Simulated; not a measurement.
**CuO: band structure with PBEsol+U**

The system is CuO.

```
Cu O
1.0
    -2.34185    1.71130    0.00000
     0.85003    0.00000   -5.05787
    -2.34185   -5.13390    0.00000
Cu O
4 4
Direct
  0.24800 0.00060 0.24330
  0.74800 0.00060 0.74330
  0.99800 0.50060 0.49330
  0.49800 0.50060 0.99330
  0.70720 0.75060 0.28410
  0.20720 0.75060 0.78410
  0.78880 0.25060 0.20250
  0.30482 0.24579 0.75612
```

- Program: an electronic-structure code
- Task: band structure
- Functional: PBEsol
- Potentials or basis: built-in PAW
- Cutoff: 420 eV (not typed: the program's choice for these potentials)
- k mesh: 9 × 5 × 5
- Occupations: fermi-dirac, width 0.05 eV
- Spin: no spin polarisation
- Hubbard terms: Cu d U = 5.3 eV
- Path: [["X", "G", "Y"], ["L", "G", "Z"], ["N", "G", "M"], ["R", "G"]]
- Points for each segment of the path: 10
- Hubbard projectors: ortho-atomic (the default)
- Double counting: fll (the default)

```yaml
Pressure: 3.1 GPa
Largest_force: 2.599 eV/Å
Band_gap_on_the_k_mesh: none (metal or under the smearing width)
```

Forces in eV/Å, atoms in the order of the input:
```
Cu  -0.002  0.071 -0.014
Cu  -0.157 -0.521  0.421
Cu  -0.450 -0.256  0.422
Cu  -1.127 -1.371 -1.578
O    0.222  0.350 -0.174
O    0.121  0.396  0.181
O   -0.260 -0.540  0.019
O    1.654  1.870  0.724
```

Stress tensor (GPa, compression positive):
```
2.15 1.23 2.09
1.23 3.70 2.58
2.09 2.58 3.50
```

Levels at the corners of the path, in eV from the Fermi level:
| point | band 47 | band 48 | band 49 | band 50 | band 51 | band 52 |
| --- | --- | --- | --- | --- | --- | --- |
| X | -2.12 | -1.91 | -0.17 | 0.10 | 0.58 | 0.80 |
| Γ | -2.05 | -1.84 | 0.15 | 0.29 | 0.40 | 1.03 |
| Y | -1.84 | -1.75 | -0.22 | 0.29 | 0.38 | 0.81 |
| L | -1.98 | -1.87 | -1.10 | -0.90 | 0.51 | 0.64 |
| Γ | -2.05 | -1.84 | 0.15 | 0.29 | 0.40 | 1.03 |
| Z | -2.20 | -1.97 | -0.60 | -0.34 | -0.15 | 0.08 |
| N | -1.99 | -1.81 | -0.51 | -0.44 | -0.14 | 0.71 |
| Γ | -2.05 | -1.84 | 0.15 | 0.29 | 0.40 | 1.03 |
| M | -1.82 | -1.65 | -1.08 | -0.94 | 0.61 | 1.05 |
| R | -2.06 | -1.73 | -1.06 | -0.02 | 0.42 | 1.26 |
| Γ | -2.05 | -1.84 | 0.15 | 0.29 | 0.40 | 1.03 |

Eigenvalues of the final occupation matrices:
```csv
site,spin,trace,eigenvalues
site 1,1,4.76,0.80 0.98 0.99 1.00 1.00
site 2,1,4.75,0.79 0.98 0.99 1.00 1.00
site 3,1,4.79,0.83 0.98 0.99 1.00 1.00
site 4,1,4.73,0.77 0.98 0.99 0.99 1.00
```

Wall time 48 s on 4 threads of Arm Neoverse V1 (shared host), peak memory 0.88 GiB.

Caveat: the pressure holds a Pulay correction of +0.8 GPa for the finite cutoff; the run has no spin polarisation; U without spin polarisation on a metal has little footing; the PAW data sets come from PBE, with cores solved anew for the run's functional, which leaves a small shift of forces and pressure; forces of over 1 eV/Å show positions far from the minimum, so gaps and moduli don't describe the material at rest.
